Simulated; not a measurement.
A plane-wave DFT run (scalar-relativistic PAW potentials unless the input names others): input and command.

```yaml
crystal:
  lattice:
    - [0.0, 2.335, 2.335]
    - [2.335, 0.0, 2.335]
    - [2.335, 2.335, 0.0]
  atoms:
    - { symbol: Be, position: [0.2403640257, 0.2596359743, 0.2596359743] }
    - { symbol: Be, position: [0.75, 0.75, 0.75] }
    - { symbol: B, position: [0.0, 0.0, 0.0] }
basis:
  ecutwfc: 30
kpoints:
  mp_grid: { grid: [14, 14, 14] }
hamiltonian:
  xc: pbe
scf:
  occupations: { method: gaussian, width: 0.1 }
  max_iter: 75
output:
  forces: true
  eigenvalues: true
  stress: true
```

```bash
dft run input.yaml --threads 1 --pin off --max-ram 1331MiB --backend cpu --events-out ev --progress --plain --runs-dir out
```

Abridged log:
```
Basis set: ecut = 30 eV, 15 PW (Γ), exchange–correlation on 16×16×16 points (8 copies of the dense FFT grid, shifted against one another)
Bands: 6, of which v1, the nominal top of the filled ones, is band 4 counted from 1 (3 counted from 0)
Symmetry: 4 space group operations
k-points: 428 of 2744 (time reversal used)
SCF iter   1: F=—  HF=-328.344734 eV  |F-HF|=—  |Δ(HF+E_count)|=         —  Δρ=9.25e-2  dr2=3.09e0  ethr=1.77e-3  ⟨swp⟩=1.0  Hψ=4110  notcnv=0
SCF iter   2: F=—  HF=-326.895174 eV  |F-HF|=—  |Δ(HF+E_count)|=    1.45e0  Δρ=3.75e-2  dr2=4.75e-1  ethr=1.77e-3  ⟨swp⟩=1.0  Hψ=4110  notcnv=0
SCF iter   3: F=—  HF=-326.613056 eV  |F-HF|=—  |Δ(HF+E_count)|=   2.82e-1  Δρ=2.20e-3  dr2=7.07e-4  ethr=1.77e-3  ⟨swp⟩=1.7  Hψ=4308  notcnv=0  defer=3
SCF iter   4: F=—  HF=-326.612987 eV  |F-HF|=—  |Δ(HF+E_count)|=   6.96e-5  Δρ=1.30e-4  dr2=5.83e-6  ethr=1.01e-5  ⟨swp⟩=1.0  Hψ=2865  notcnv=0  defer=3
SCF iter   5: F=—  HF=-326.586228 eV  |F-HF|=—  |Δ(HF+E_count)|=   2.68e-2  Δρ=7.98e-5  dr2=2.35e-6  ethr=8.32e-8  ⟨swp⟩=2.0  Hψ=3948  notcnv=0  defer=3
SCF iter   6: F=-326.586227 eV  HF=-326.586227 eV  |F-HF|=1.20e-8  |Δ(HF+E_count)|=   1.21e-6  Δρ=7.08e-6  dr2=1.97e-8  ethr=1.43e-9  ⟨swp⟩=2.1  Hψ=8527  notcnv=0
SCF 1 converged in 6 iterations: F = -326.586227 eV  dr2 = 1.97e-8
SCF converged after 6 iterations
Free energy (F): -326.586227 eV
Harris-Foulkes:  -326.586227 eV  (|F-HF|=1.20e-8)
Internal energy: -326.582899 eV  (E = F + TS)
E sigma→0 (E₀):  -326.584563 eV
Entropy (-TS):   -0.003328 eV (-1.109 meV/atom)
Fermi energy:    8.414995 eV
--- Forces (eV/Å), atoms counted from 1 ---
  atom   1  Be    -0.99924314     0.00000000     0.00000000
  atom   2  Be     0.32750666     0.00000000     0.00000000
  atom   3  B      0.66986626     0.00000000     0.00000000
--- Stress (GPa, compression-positive) ---
       10.741096       0.000000       0.000000
        0.000000      10.459428      -6.296333
        0.000000      -6.296333      10.459428
  P = ⅓ Tr σ = 10.5533 GPa (105.533 kbar)
```

Q: What is wrong with this input?

A: The fault is a cutoff far too low (basis.ecutwfc: 420 → 30, the first being the value of the sound run). Setting it back cures it. The log, from which this was withheld above, says: «Warning: basis.ecutwfc = 30 eV is below the records' recommended 420 eV, and the density's cutoff is lower with it unless basis.ecutrho_ratio is high enough to keep the records' density cutoff: compare with a run at a higher cutoff» The run converged all the same, with an energy at zero smearing 4.9 eV/atom above the reference's, pressure 10.55 GPa, largest force 0.999 eV/Å, no gap on the mesh, so convergence alone doesn't show that an input is right. A reference run from the same start on usual settings converged with pressure -8.43 GPa, largest force 0.260 eV/Å, no gap on the mesh.

Of two timed runs behind this (inputs of 3 atoms), the shorter took 3.8 s of wall time and the longer 22 s, on one thread (processor not recorded). For example: PBE single point, 22 s. The program was a development build.
